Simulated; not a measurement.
All cells below were computed with LDA (plane-wave PAW, no spin polarisation, atoms fixed as given).

Question: Which of them gave these results: no gap, pressure -1.8 GPa, largest force 0.19 eV/Å, largest positive Bader charge +1.34 e?
A.
LaBi2Au (420 eV, 7×7×4 mesh on the cell that ran, as a rule the primitive one, fermi-dirac 0.1 eV)
```cif
data_structure
_symmetry_space_group_name_H-M 'P4/nmm:1'
_symmetry_Int_Tables_number 129
_cell_length_a 4.6488
_cell_length_b 4.6488
_cell_length_c 9.9819
_cell_angle_alpha 90.000
_cell_angle_beta 90.000
_cell_angle_gamma 90.000
_cell_volume 215.72
loop_
_atom_site_label
_atom_site_type_symbol
_atom_site_symmetry_multiplicity
_atom_site_Wyckoff_symbol
_atom_site_fract_x
_atom_site_fract_y
_atom_site_fract_z
_atom_site_occupancy
Bi1 Bi 2 c 0.50000 0.00000 0.81890 1
La1 La 2 c 0.00000 0.50000 0.76150 1
Bi2 Bi 2 b 0.00000 0.00000 0.50000 1
Au1 Au 2 a 0.00000 0.00000 0.00000 1
```
B.
PbI2 (420 eV, 7×7×7 mesh on the cell that ran, as a rule the primitive one, gaussian 0.0767 eV)
Space group R-3m:H (No. 166). a = 4.599 Å, b = 4.599 Å, c = 21.132 Å, α = 90.00°, β = 90.00°, γ = 120.00°
```
atom  site  symmetry       x       y       z
  Pb    3a       -3m  0.0000  0.0000  0.0000
   I    6c        3m  0.3333  0.6667  0.9117
```
C.
IrS2 (420 eV, 7×6×5 mesh on the cell that ran, as a rule the primitive one, gaussian 0.0167 eV)
Space group Pnnm (No. 58). a = 4.633 Å, b = 5.527 Å, c = 3.457 Å, α = 90.00°, β = 90.00°, γ = 90.00°
| atom | site | symmetry | x | y | z |
| --- | --- | --- | --- | --- | --- |
| Ir | 2a | ..2/m | 0.0000 | 0.0000 | 0.0000 |
| S | 4g | ..m | 0.2100 | 0.3700 | 0.0000 |

Answer: A. The others gave PbI2: gap 2.09 eV, -1.7 GPa; IrS2: no gap, 14.9 GPa.

Origins: PbI2, a database entry at a rescaled volume; LaBi2Au, a known structure type with other elements, at an estimated volume; IrS2, a known structure type with other elements, at an estimated volume. Caveats for one or more cells: no spin-orbit coupling, which can shift this gap by tenths of an eV; many states at the Fermi level without spin polarisation, so a magnetic state may lie lower.

Cost: 3 timed runs behind this (inputs of 3 to 8 atoms) took 26 to 62 s of wall time each, on one thread (processor not recorded). The program was a development build.
